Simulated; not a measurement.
## Polymorphs of CoH

All numbers below come from DFT PBE, scalar-relativistic, plane waves, PAW. Settings: cutoff 420 eV, Γ-centred meshes no coarser than 0.19 Å⁻¹ for metals and 0.3 Å⁻¹ for insulators (2π included), Gaussian smearing.

These are static lattice energies at zero pressure. The comparison covers the computed candidates alone. The k mesh leaves about 4 meV/atom of noise in metals. Magnetic atoms first started from parallel or listed moments, and other orders weren't tried. The functional can misorder magnetic and non-magnetic phases.

```csv
#,started from,space group,atoms,V (Å³/atom),ΔE (meV/atom),gap on mesh (eV),net m per atom / largest site m (μB)
1,database cell,Fm-3m (No. 225),2,6.3,0,0.00,0.60 / 1.19
2,tungsten carbide type,P-6m2 (No. 187),2,6.7,244,0.00,0.60 / 1.15
```

The lowest structure: Space group Fm-3m (No. 225), cubic, a = 3.702 Å. Around Co lie 6 H at 1.85 Å; H is coordinated by 6 Co at 1.85 Å. Its energy against the elements is 0.03 eV/atom, so it is unstable even against them. Energies over the elements count from the lowest elemental structures computed at the same level (H₂ as a molecule), with no empirical corrections.

```
Co H
1.0
     0.00000    1.85085    1.85085
     1.85085    0.00000    1.85085
     1.85085    1.85085    0.00000
Co H
1 1
Direct
  0.00000 0.00000 0.00000
  0.50000 0.50000 0.50000
```

The second: Space group P-6m2 (No. 187), hexagonal, a = 2.505 Å, c = 2.484 Å. Around Co lie 6 H at 1.91 Å; H has 6 Co at 1.91 Å.

Timing: 9 of the runs behind this (inputs of 2 to 6 atoms) took 4.1 s to 3.6 min of wall time each (median 38 s), on 1 to 4 threads of Arm Neoverse V1 or Intel Xeon 6975P-C (Granite Rapids), where recorded. Among them: PBE relaxation (2 atoms), 9.1 s on one thread; PBE cell relaxation (6 runs, 2 to 6 atoms), 31 s to 3.6 min each on 1 to 4 threads. Each time covers all that its run computed. Some hosts were shared with other jobs. The program was a development build.
